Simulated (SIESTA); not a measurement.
The system is TiPd.

```
Pd Ti
1.0
     3.18000    0.00000    0.00000
     0.00000    3.18000    0.00000
     0.00000    0.00000    3.18000
Pd Ti
1 1
Direct
  0.00000 0.00000 0.00000
  0.50000 0.50000 0.50000
```

```yaml
Program: SIESTA 5.4.2
Task: single point
Functional: PBE
Potentials_or_basis: PseudoDojo 0.4 standard (PBE files)
Basis: DZP (energy shift 0.002 Ry)
Grid_cutoff: 800 Ry
Energy_shift: 0.002 Ry
k_mesh: 8 × 8 × 8
Occupations: fermi-dirac, width 0.05 eV
Spin: no spin polarisation
```

On this cell: pressure -0.9 GPa; largest force zero by symmetry; band gap on the k mesh none (metal or under the smearing width).

The same run follows on a disturbed copy (atoms moved at random, drawn with an rms of 0.05 Å):

```
Pd Ti
1.0
     3.18000    0.00000    0.00000
     0.00000    3.18000    0.00000
     0.00000    0.00000    3.18000
Pd Ti
1 1
Cartesian
  -0.0397 0.0110 0.0073
  1.6259 1.5895 1.5929
```

What changes?

The energy (extrapolated to zero smearing) moves by +5.2 meV/atom; pressure -0.5 GPa; largest force 0.265 eV/Å; band gap on the k mesh none (metal or under the smearing width).

Forces in eV/Å, atoms in the order of the input:
```
Pd   0.260 -0.040 -0.016
Ti  -0.262  0.039  0.015
```

Stress tensor (GPa, compression positive):
```
-0.66 -0.01  0.00
-0.01 -0.46  0.00
 0.00  0.00 -0.45
```

Caveats: semicore shells carry a single zeta, which can move pressures by several GPa and volumes by a few percent; the basis of atomic orbitals isn't converged, which shifts pressures, moduli and gaps.

Run times: of two timed runs behind this (PBE single point; inputs of 2 atoms), the shorter took 2 min of wall time and the longer 2.1 min, on one thread of Arm Neoverse V1. Launch command of the longer: `siesta TiPd.fdf > TiPd.out 2>&1`. The hosts were shared with other jobs, which can slow a run.
